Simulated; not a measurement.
Runs of the program on Mg. Symmetry: P6_3/mmc, No. 194, hexagonal system. Conventional cell: a = 3.209 Å, b = 3.209 Å, c = 5.210 Å, α = 90.00°, β = 90.00°, γ = 120.00°. Around Mg (site symmetry -6m2) lie 12 Mg at 3.20 to 3.21 Å.

```tsv
task	level	cell	k mesh	cutoff (eV)	pressure (GPa)	relaxed volume (Å³/atom)
band structure	LDA	as given	10 × 10 × 5	104	-2.4	-
relaxation of cell and atoms	RPBE+D4	relaxed	10 × 10 × 5	-	0.0	23.25
band structure	r2SCAN	as given	10 × 10 × 5	104	-1.1	-
relaxation of cell and atoms	LDA	relaxed	10 × 10 × 5	-	0.0	21.70
band structure	PBEsol	as given	10 × 10 × 5	104	-1.1	-
band structure	revPBE	as given	10 × 10 × 5	104	(a)	-
```

Alike in all rows: potentials or basis all-electron LAPW, scalar-relativistic; no spin polarisation; smearing fermi-dirac 0.05 eV; basis error allowed 0.001 eV/atom.

Estimate the missing entries.

(a) 0.5.

Runs at the PBE level aren't shown here.

Cost: 6 timed runs behind this (inputs of 2 atoms) took 3.2 to 49 s of wall time each (median 4.1 s), on one thread of Arm Neoverse V1 or Arm Neoverse V2. The hosts were shared with other jobs. The program was a development build.
